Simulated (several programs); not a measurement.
# InGaN₂ (P3m1) from semi-empirical methods to plane-wave DFT

A 4-atom cell of InGaN₂ (P3m1) from a materials database, relaxed with r2SCAN in the unnamed code, was computed with several methods. It is trigonal, P3m1 (No. 156); a = 3.359 Å, c = 5.505 Å in the conventional setting, 13.45 Å³ an atom. In is surrounded by 4 N at 2.10–2.18 Å; Ga is surrounded by 4 N at 1.92–2.03 Å; N is surrounded by 1 Ga at 1.92 Å and 3 In at 2.10 Å; N is surrounded by 3 Ga at 2.03 Å and 1 In at 2.18 Å. (Simulation; spin polarisation is off.)

```
In Ga N
1.0
     3.35939    0.00000    0.00000
    -1.67969    2.90931    0.00000
     0.00000    0.00000    5.50482
In Ga N
1 1 2
Direct
  0.00000 0.00000 0.99763
  0.66667 0.33333 0.49548
  0.66667 0.33333 0.14620
  0.00000 0.00000 0.60229
```

Gaps and times are for a single point on this cell; volume and bulk modulus come from each method's own relaxation or energy curve at fixed shape, which is too stiff where a cell has free coordinates or axes. Times are rough, from shared hosts (Arm Neoverse V1; Arm Neoverse V2). A double dagger marks a value from a curve with shape and coordinates held. PM6 (MOPAC), PM7 (MOPAC), GFN2-xTB (tblite) treat a cluster of cells at its zone centre, which samples few k points: where these miss a band edge, the gap comes out too large for that reason alone. Gaps from k meshes are read at a limited set of points (mesh, symmetry points, PBE's band edges), so each method's own least gap may be somewhat smaller. xTB and the PM methods were fitted mostly to molecules, and can miss a solid's gap by electronvolts. Minimal bases can be far off for gaps. Times of the plane-wave ladder aren't listed, since it ran on unlike processors and cards. GLLB-SC's gap includes the derivative discontinuity. G0W0 is at finite bands, cutoff and mesh. d marks a direct gap, i an indirect one (no mark: not told apart), a dash a value that wasn't computed or didn't pass its checks.

```
                               method              kind  gap (eV)  own volume (Å³/atom)  bulk modulus (GPa)  atoms computed  processor time
                               PBEsol         semilocal         –                 13.39                   –               4               –
 light PBE (260 eV and a coarse mesh)  light plane-wave    0.30 d                     –                   –               4           1.6 s
                          PM6 (MOPAC)    semi-empirical      5.54                     –                   –         cluster               –
                          PM7 (MOPAC)    semi-empirical      5.48                13.64‡                280‡         cluster               –
                    GFN2-xTB (tblite)     tight binding      0.90                12.49‡                118‡         cluster               –
                                  PBE         semilocal    0.35 d                 13.88                142‡               4               –
                                  LDA         semilocal    0.34 d                     –                   –               4               –
                       PBE/SZV (CP2K)       small basis    0.37 d                14.46‡                135‡               4               –
                       GLLB-SC (GPAW)   model potential      0.75                     –                   –               4               –
                               r2SCAN         semilocal    0.67 d                 13.45                164‡               4               –
               PBE/single zeta (GPAW)       small basis    0.38 d                     –                   –               4               –
                      PBE/DZVP (CP2K)       small basis    0.35 d                14.08‡                142‡               4               –
                              PBE+SOC         semilocal    0.35 d                     –                   –               4               –
                                HSE06            hybrid    1.41 d                     –                   –               4               –
                                 PBE0            hybrid    2.06 d                     –                   –               4               –
   G0W0@PBE (140 eV screening cutoff)         many-body      0.83                     –                   –               4               –
   G0W0@LDA (140 eV screening cutoff)         many-body      0.88                     –                   –               4               –
 G0W0@HSE06 (140 eV screening cutoff)         many-body      1.56                     –                   –               4               –
G0W0@r2SCAN (210 eV screening cutoff)         many-body      1.09                     –                   –               4               –
```

Against HSE06 (1.41 eV) and with closed or daggered gaps left aside, the nearest gap at the points sampled is that of G0W0@HSE06 (140 eV screening cutoff) (+0.15 eV) and the farthest that of PM6 (MOPAC) (+4.13 eV). HSE06 is only a yardstick of convenience, and nearness to it can be luck.

Volumes against r2SCAN's: PBEsol -0.4 %, PBE +3.2 %.

Runs without a result: GFN1-xTB (tblite) (single point).

Only the rows marked +SOC include spin-orbit coupling.
